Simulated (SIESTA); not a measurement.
**LiTaO3 in SIESTA: the effect of functional**

Crystal: LiTaO3.

```xyz
10
Lattice="2.5770 1.4878 4.5943 -2.5770 1.4878 4.5943 0.0000 -2.9757 4.5943" Properties=species:S:1:pos:R:3 pbc="T T T"
Ta    0.0000    0.0000    6.8791
Ta    0.0000    0.0000   13.7706
O    -1.6422    0.2208    5.9294
O     1.0123    1.3118    5.9294
O     0.6299   -1.5326    5.9294
O     1.5647   -0.1760    8.2266
O    -0.6299    1.4430    8.2266
O    -0.9348   -1.2670    8.2266
Li    0.0000    0.0000    3.0212
Li    0.0000    0.0000    9.9127
```

Alike in all runs:

* Program: SIESTA 5.4.2
* Task: band structure
* Basis: DZP (energy shift 0.003 Ry; two zetas on semicore shells)
* Grid cutoff: 800 Ry
* Energy shift: 0.003 Ry
* k mesh: 6 × 6 × 6
* Occupations: fermi-dirac, width 0.05 eV
* Spin: no spin polarisation

Problem. One run gave: gap on the mesh 3.64 eV; pressure 9.3 GPa; largest force 0.46 eV/Å. Which functional did it use?
A. PBE
B. PBEsol
C. LDA

Solution. A.

| functional | potentials or basis | gap on the mesh (eV) | pressure (GPa) | largest force (eV/Å) |
| --- | --- | --- | --- | --- |
| PBE | PseudoDojo 0.4 standard (PBE files) | 3.64 | 9.3 | 0.46 |
| LDA | PseudoDojo 0.4 standard (LDA files) | 3.54 | -2.8 | 0.13 |
| PBEsol | PseudoDojo 0.4 standard (PBEsol files) | 3.59 | 3.3 | 0.28 |

Caveats: short orbitals over semicore shells can move pressures by several GPa; spin-orbit coupling is left out, which moves the levels of the heavy elements; the basis of atomic orbitals isn't converged, which shifts pressures, moduli and gaps.

Wall-clock times with 10 atoms in the input: PBE band structure, 3.2 min; LDA band structure, 3.3 min; PBEsol band structure, 3.4 min. They ran on one thread of Arm Neoverse V1. Launch command of the longest: `siesta < LiTaO3.fdf > LiTaO3.out 2>&1`. Each time covers all that its run computed. The hosts were shared with other jobs.
